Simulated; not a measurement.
**KAlB4H16, one structure, two calculations**

Cell: a Materials Project structure (computed, not necessarily an observed phase), atoms as given.

Space group Fddd:1 (No. 70); a = 9.9288, b = 13.4909, c = 14.8214 Å.

| site | Wyckoff | site symmetry | x | y | z |
| --- | --- | --- | --- | --- | --- |
| K | 8a | 222 | 0.0000 | 0.0000 | 0.0000 |
| Al | 8b | 222 | 0.7500 | 0.7500 | 0.7500 |
| B | 32h | 1 | 0.6466 | 0.5680 | 0.4027 |
| H13 | 32h | 1 | 0.5630 | 0.6158 | 0.4480 |
| H21 | 32h | 1 | 0.6191 | 0.5847 | 0.3248 |
| H29 | 32h | 1 | 0.6342 | 0.4771 | 0.4134 |
| H37 | 32h | 1 | 0.7560 | 0.5923 | 0.4315 |

One atom of each set is listed; the run and its k-mesh use a cell of 44 atoms with edges of 10.02, 8.92, 8.38 Å.

First run. Computed with an electronic-structure code: DFT, PBE, plane waves and PAW, scalar-relativistic, 420 eV cutoff, Γ-centred 4×4×4 k-points, Fermi–Dirac smearing 0.02 eV.

```tsv
site	V_zz (10²¹ V/m²)	η
K	0.65	0.88
Al	0.99	0.16
B	-1.08	0.28
H13	1.48	0.44
H21	1.91	0.04
H29	1.52	0.41
H37	1.92	0.02
```

Second run. The same atoms and settings, except that the functional is r2SCAN and the cutoff is 500 eV.

Q: Given the first result, estimate the second.

A: 

| site | V_zz | η | change of V_zz |
| --- | --- | --- | --- |
| K | 0.72 | 0.87 | +0.07 |
| Al | 0.97 | 0.18 | -0.02 |
| B | -1.09 | 0.34 | -0.01 |
| H13 | 1.48 | 0.44 | 0.00 |
| H21 | 1.90 | 0.04 | -0.01 |
| H29 | 1.53 | 0.41 | +0.01 |
| H37 | 1.91 | 0.03 | -0.01 |

The largest change of V_zz is on K, from 0.65 to 0.72. In per cent, |V_zz| changes by +11 on K, -2 on Al, +1 on B, 0 on H (all sites that start above 0.5).

The lattice is static: at room temperature BH₄ may turn and average the couplings of its hydrogen.
For the second run: With these PAW files V_zz is typically within 2 to 3 % of all-electron values, but misses above 10 % occur on Al.

Time and hardware: of two timed runs behind this (inputs of 44 atoms), the shorter needed 71 s of wall time and the longer 2.4 min, on one thread of Arm Neoverse V2. Launch command: `dft run input.yaml --threads 1 --pin off --max-ram 2560MiB --backend cpu --events-out ev --progress --plain --runs-dir out`. The hosts were shared with other jobs. The program was a development build.
